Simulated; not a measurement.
**ZrO2 with fluorine replacing O — gradients around a point defect**

Defect: fluorine replacing O, cell charge +1, 48 atoms; a supercell of ZrO2 (baddeleyite type, P2_1/c) built from a measured structure from the Crystallography Open Database (COD), with the ions relaxed around the defect (PBE).

```xyz
48
Lattice="-5.9885 5.2087 5.2420 4.2956 -5.2087 5.2420 5.9885 5.2087 -5.2420" Properties=species:S:1:pos:R:3 pbc="T T T"
Zr    1.3234    0.1192    1.0497
Zr    0.3873    0.2429    6.3302
Zr    1.2384    5.4103    1.1005
Zr    6.3833    0.2175    1.1125
Zr    3.4718    2.8308    1.5212
Zr   -1.6521    8.0357    1.5455
Zr   -2.4957    2.7971    6.7698
Zr   -1.7876    2.8824    1.5056
Zr    3.0673    5.0106    4.1523
Zr    3.9033    4.9986   -1.0969
Zr    3.0463   -0.2267    4.1334
Zr   -2.0564    4.9919    4.1312
Zr    0.8599    2.4349    3.7878
Zr    5.9825   -2.8143    3.7264
Zr    6.8117    2.3758   -1.5283
Zr    5.9425    2.3646    3.7271
F     0.0513    1.7628    1.7289
O    -0.7551    1.7654    7.0303
O     0.0840    6.9618    1.7822
O     5.2086    1.7513    1.7943
O     4.6351    4.3774    0.8418
O    -0.4903    9.6149    0.8766
O    -1.3414    4.3491    6.0647
O    -0.5072    4.3173    0.8216
O     4.1989    3.4442    3.4755
O     5.0672    3.4411   -1.7668
O     4.2260   -1.7568    3.4544
O    -0.9107    3.4363    3.4077
O    -0.3378    0.8719    4.3725
O     4.8061   -4.3484    4.4337
O     5.6683    0.8237   -0.8417
O     4.7769    0.8397    4.4069
O     1.8747    3.9260    2.5203
O     7.0476   -1.2499    2.5253
O     1.9150   -1.2917    2.5116
O     1.0272   -1.2476    7.7531
O     2.8434    1.3363    0.1062
O     1.9842    1.3565    5.3534
O     2.8059    6.5470    0.1046
O     7.9652    1.3647    0.1160
O     2.3009    1.2531    2.7020
O    -2.7322    6.4721    2.7272
O     2.4065    6.4493    2.7276
O     3.2479    6.4892   -2.5165
O     1.4965    3.8757    5.1577
O     2.3219    3.8622   -0.0976
O     1.4475   -1.3244    5.1315
O    -3.6639    3.8669    5.1343
```

Atoms are numbered from 1 in the order listed; like atoms form one site, named after its first atom.

The defect sits at fractional position (0.3341, 0.1970, 0.2014).

All values are calculated (DFT, PBE, plane waves and PAW (field gradients read without the response of the frozen cores, which leaves them typically 4 to 6 % off), scalar-relativistic, 420 eV cutoff, Γ-centred 3×4×3 k-points, Fermi–Dirac smearing 0.01 eV, cell charge +1), not measured.

Conventions: |V_zz| ≥ |V_yy| ≥ |V_xx|, η = (V_xx − V_yy)/V_zz, C_Q = eQV_zz/h.

Moments used: Q(91Zr) = -176.0 mb; Q(17O) = -25.58 mb. A dash for C_Q marks nuclei without such a moment.

Task: List the sites by distance from the defect with their parameters.

Result: The run is not spin-polarised.

```
site  atoms alike  distance (Å)  to the next image (Å)  V_zz (10²¹ V/m²)     η  C_Q (MHz)
   F            1          0.00                   8.55             -4.88  0.99          –
 Zr8            1          2.16                   6.92              6.15  0.71      -26.2
 Zr1            1          2.19                   7.47              8.25  0.34      -35.1
Zr13            1          2.31                   6.55              9.16  0.77      -39.0
 O41            1          2.50                   6.67              0.56  0.43     -0.347
 O28            1          2.56                   7.10             -1.64  0.21       1.02
 O42            1          5.34                   5.56              1.08  0.94     -0.667
 Zr7            1          5.41                   5.61              5.58  0.08      -23.7
```

The nearest sites are listed, then the nearest (where missing) and the farthest of each element: 8 of 48 sites, with |V_zz| up to 6.39 on the others.

In the pure host the sites of O and Zr aren't cubic and carry a gradient already, which isn't given here, so their values aren't the defect's effect alone.

The impurity has 3 Zr at 2.16–2.31 Å.

The defect repeats with the cell of 48 atoms, so it feels its images. O42 and Zr7 lie about as near to a second image as to the first, so V_zz and η there (zeros too) aren't those beside a lone defect. A uniform background compensates the cell's charge. Without spin–orbit coupling (the program notes it for Zr) the gradients can shift by some per cent, and by up to a factor of two, as the program warns. The cell keeps the host's lattice, and with the defect in it the PBE pressure is 7 GPa (in a charged cell this depends on the convention for the mean potential). Where η is near 1 the sign of V_zz means little.

Cost: the run behind this (48 atoms in its input) took 4.6 min (wall time) on 4 threads of AMD EPYC 9R14 (Zen 4), with a peak memory of 4.5 GiB. The command was `dft run input.yaml --threads 4 --pin off --max-ram 8192MiB --backend cpu --events-out ev --progress --plain --runs-dir out`. The machine was shared with other jobs. The program was a development build.
